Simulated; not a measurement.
The system is CuO.

```xyz
4
Lattice="2.3446 -1.7134 0.0000 2.3446 1.7134 0.0000 -0.8605 0.0000 5.0594" Properties=species:S:1:pos:R:3 pbc="T T T"
Cu    1.1723    0.8457    0.0000
Cu    0.7420   -0.8457    2.5297
O     2.0724   -0.2841    1.2836
O     1.6421    0.2841    3.8133
```

Base run:

* Program: an electronic-structure code
* Functional: PBE
* Potentials or basis: built-in PAW
* Cutoff: 800 eV
* Density cutoff: 3200 eV
* k mesh: 10 × 10 × 5
* Occupations: fermi-dirac, width 0.05 eV
* Spin: no spin polarisation

Its results: band gap on the k mesh none (metal or under the smearing width); pressure 5.7 GPa; largest force 0.761 eV/Å.

Q: The run is repeated on the same cell with these changes: functional from PBE to PBEsol; cutoff from 800 eV to 420 eV (not typed: the program's choice for these potentials). What comes out?

A: Band gap on the k mesh none (metal or under the smearing width); pressure -2.7 GPa; largest force 0.757 eV/Å.

PBEsol binds more tightly than PBE, so the same cell stands under less pressure.

Caveats: the run has no spin polarisation; semilocal functionals often make such compounds metallic where correlation or magnetic order opens a gap, which also shifts bond lengths; the PAW data sets come from PBE, with cores solved anew for the run's functional, which leaves a small shift of forces and pressure (some runs).

Wall times with 4 atoms in the input: PBEsol band structure, 16 s on 2 threads of Arm Neoverse V1; PBE single point, 22 s on 2 threads of Arm Neoverse V2. Launch command: `dft run input.yaml --threads 2 --pin off --max-ram 5632MiB --backend cpu --events-out ev --progress --plain --runs-dir out`. Each time covers all that its run computed. The hosts were shared, so the times are rough. The program was a development build.
